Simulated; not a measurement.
The cell is MoPb₂O₅ (C2/m) from a database structure; cell and atoms were relaxed with r2SCAN. It is monoclinic, C2/m (No. 12); a = 14.259 Å, b = 5.817 Å, c = 7.357 Å, β = 113.5° in the conventional setting, 17.48 Å³ an atom. Around Mo lie 4 O at 1.76–1.79 Å; around Pb lie 5 O at 2.31–2.62 Å; around Pb lie 3 O at 2.31–2.46 Å; around O lie 4 Pb at 2.31 Å; around O lie 1 Mo at 1.77 Å and 1 Pb at 2.57 Å; around O lie 1 Mo at 1.76 Å and 1 Pb at 2.62 Å; around O lie 1 Mo at 1.79 Å and 1 Pb at 2.46 Å.

```cif
data_structure
_symmetry_space_group_name_H-M 'P 1'
_symmetry_Int_Tables_number 1
_cell_length_a 7.6999
_cell_length_b 7.6999
_cell_length_c 7.3571
_cell_angle_alpha 111.699
_cell_angle_beta 111.699
_cell_angle_gamma 44.385
_cell_volume 279.73
loop_
_atom_site_label
_atom_site_type_symbol
_atom_site_fract_x
_atom_site_fract_y
_atom_site_fract_z
_atom_site_occupancy
Mo1 Mo 0.83123 0.83123 0.33942 1
Mo2 Mo 0.16877 0.16877 0.66058 1
Pb1 Pb 0.51223 0.51223 0.25452 1
Pb2 Pb 0.48777 0.48777 0.74548 1
Pb3 Pb 0.13598 0.13598 0.11328 1
Pb4 Pb 0.86402 0.86402 0.88672 1
O1 O 0.74703 0.25297 0.00000 1
O2 O 0.25297 0.74703 0.00000 1
O3 O 0.70085 0.70085 0.30307 1
O4 O 0.29915 0.29915 0.69693 1
O5 O 0.90265 0.38718 0.77959 1
O6 O 0.61282 0.09735 0.22041 1
O7 O 0.91027 0.91027 0.59904 1
O8 O 0.08973 0.08973 0.40096 1
O9 O 0.38718 0.90265 0.77959 1
O10 O 0.09735 0.61282 0.22041 1
```

The questions ask for values computed with an electronic-structure code on this geometry. The values are computed, spin-unpolarised, and not measurements.

Given (6×6×4 mesh): With PBE the valence top lies at Γ–C (0.80 of the way from Γ) and the conduction bottom at M₂, 2.80 eV higher; the smallest vertical gap, at M₂, is 3.00 eV.

Q: What does r2SCAN give for the gap (6×6×4 mesh)?

A: r2SCAN gives an indirect gap of 3.11 eV, from k = (0.229, -0.240, 0) to M₂; the least direct gap is 3.33 eV at M₂. The gap differs by +0.31 eV from PBE's.

Q: What does HSE06 give for the gap (4×4×2 mesh)?

A: With HSE06 the valence top lies at k = (0.229, -0.240, 0) and the conduction bottom at M₂, 3.78 eV higher; the smallest vertical gap, at M₂, is 4.07 eV. The gap differs by +0.98 eV from PBE's.

Q: Estimate the gap with PBE0 on 4×4×2.

A: PBE0 gives an indirect gap of 4.49 eV, from k = (0.229, -0.240, 0) to M₂; the least direct gap is 4.80 eV at M₂. The gap differs by +1.69 eV from PBE's.

Spin-orbit coupling is left out; in compounds of Pb, Bi, Tl or Hg it can lower a gap by up to about 1 eV, split its edges or invert the bands.

Where an edge lies off the special points, it is a point of the mesh or the k point where a search put PBE's edge or least direct gap, reused for the other functionals, whose own edges may lie a little apart; PBE's own value is read along its path and can be a few hundredths of an eV high.

Coordinates of k points refer to the reciprocal vectors of the primitive cell of the runs.

The meshes of the hybrids are coarse, so their gaps aren't converged to the digits shown.

Wall times with 16 atoms in the input: PBE band structure, 21 s; r2SCAN relaxation, 39 s; PBE relaxation, 46 s; r2SCAN single point, 72 s; HSE06 single point, 3.6 min; PBE0 single point, 4.1 min. They ran on one NVIDIA H100 GPU, with 2 threads of AMD EPYC 7R13 (Zen 3). The times give a sense of scale, and aren't a controlled comparison. The hosts were shared with other jobs. The program was a development build.
